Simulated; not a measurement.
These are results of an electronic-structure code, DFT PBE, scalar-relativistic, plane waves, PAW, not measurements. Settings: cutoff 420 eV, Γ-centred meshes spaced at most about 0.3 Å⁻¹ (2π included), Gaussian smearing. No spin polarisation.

These are static total energies at zero pressure.

Two forms of InGa2N3 were relaxed alike.

A.

```
CELL_PARAMETERS angstrom
3.33062 0.00000 0.00000
-1.66531 2.88440 0.00000
0.00000 0.00000 8.21989
ATOMIC_POSITIONS crystal
In 0.33333 0.66667 0.33194
Ga 0.00000 0.00000 0.98960
Ga 0.66667 0.33333 0.67426
N 0.00000 0.00000 0.75043
N 0.66667 0.33333 0.43829
N 0.33333 0.66667 0.06548
```

B.

```
CELL_PARAMETERS angstrom
5.01048 -2.89020 0.00000
5.01048 2.89020 0.00000
0.00000 0.00000 5.39806
ATOMIC_POSITIONS crystal
In 0.32537 0.67463 0.98979
In 0.67463 0.32537 0.48979
Ga 0.00702 0.33381 0.99259
Ga 0.66619 0.99298 0.99259
Ga 0.99298 0.66619 0.49259
Ga 0.33381 0.00702 0.49259
N 0.02640 0.33371 0.35902
N 0.66629 0.97360 0.35902
N 0.97360 0.66629 0.85902
N 0.33371 0.02640 0.85902
N 0.30777 0.69223 0.39498
N 0.69223 0.30777 0.89498
```

Question: Which would you expect to be lower, and how large is the difference?

Answer: B is lower, by 61 meV/atom. A has In and Ga ordered on zinc blende sites, space group P3m1 (No. 156), 13.2 Å³/atom and a gap of 0.35 eV on its mesh; B has In and Ga ordered on wurtzite sites, space group Cmc2_1 (No. 36), 13.0 Å³/atom and a gap of 0.87 eV. Counting N atoms around Ga and In (those within 1.25 times the shortest such distance or 1.15 times the sum of covalent radii, 1.27 where that leaves under three), A and B both have In 4, Ga 4. Origin: A, invented; B, reached from a Materials Project cell. Shaken at random and relaxed again, A came back. Shaken at random and relaxed again, B came back.

Kohn–Sham gaps at this level usually fall short of measured ones.
